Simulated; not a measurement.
CaBr2 (P4_2/mnm) from a database structure was relaxed with 4 functionals in a PAW code, cell and atoms free, the symmetry of the start kept (meshes: PBE 4×4×6, r2SCAN 4×4×6, PBEsol 4×4×6, LDA 4×4×6). Spin-unpolarised throughout; all numbers are computed.

The PBEsol result:
```cif
data_structure
_symmetry_space_group_name_H-M 'P4_2/mnm'
_symmetry_Int_Tables_number 136
_cell_length_a 6.7369
_cell_length_b 6.7369
_cell_length_c 4.3223
_cell_angle_alpha 90.000
_cell_angle_beta 90.000
_cell_angle_gamma 90.000
_cell_volume 196.17
loop_
_atom_site_label
_atom_site_type_symbol
_atom_site_symmetry_multiplicity
_atom_site_Wyckoff_symbol
_atom_site_fract_x
_atom_site_fract_y
_atom_site_fract_z
_atom_site_occupancy
Ca1 Ca 2 a 0.00000 0.00000 0.00000 1
Br1 Br 4 f 0.80236 0.19764 0.50000 1
```

It is tetragonal, P4_2/mnm (No. 136); a = 6.737 Å, c = 4.322 Å in the conventional setting, 32.70 Å³ an atom. Ca is surrounded by 6 Br at 2.87–2.88 Å; Br is surrounded by 3 Ca at 2.87–2.88 Å.

(1) Order the functionals by the relaxed volume, smallest first.
A. PBE
B. LDA
C. PBEsol
D. r2SCAN

(2) What lattice does PBE give?

(3) What lattice does LDA give?

(4) Held at the r2SCAN cell, what mean stress do LDA and PBE find, and does its sign point to their own minimum?

## Answers

(1) B (31.04 Å³/atom), C (32.70 Å³/atom), D (33.69 Å³/atom), A (34.54 Å³/atom).

(2) a = 6.862 Å, c = 4.401 Å; the volume differs by +5.6 % from PBEsol's. Ca has 6 Br at 2.92–2.94 Å; Br has 3 Ca at 2.92–2.94 Å.

(3) a = 6.623 Å, c = 4.247 Å; the volume differs by -5.1 % from PBEsol's. Around Ca lie 6 Br at 2.82 Å; around Br lie 3 Ca at 2.82 Å.

(4) Yes. LDA -2.35 GPa, and its relaxed volume is -7.9 % from r2SCAN's; PBE +0.67 GPa, and its relaxed volume is +2.5 % from r2SCAN's. Compression counts positive, so a positive stress asks for a larger cell.

Wall-clock times with 6 atoms in the input: LDA single point, 2.9 s; PBE band structure, 5.5 s; PBE relaxation, 9.2 s; LDA relaxation, 9.5 s; PBEsol relaxation, 11 s; r2SCAN relaxation, 22 s. They ran on 4 threads of Arm Neoverse V2. Launch command: `dft run input.yaml --threads 4 --pin off --max-ram 5529MiB --backend cpu --events-out ev --progress --plain --runs-dir out`. This isn't a like-for-like benchmark. The hosts were shared with other jobs. The program was a development build.
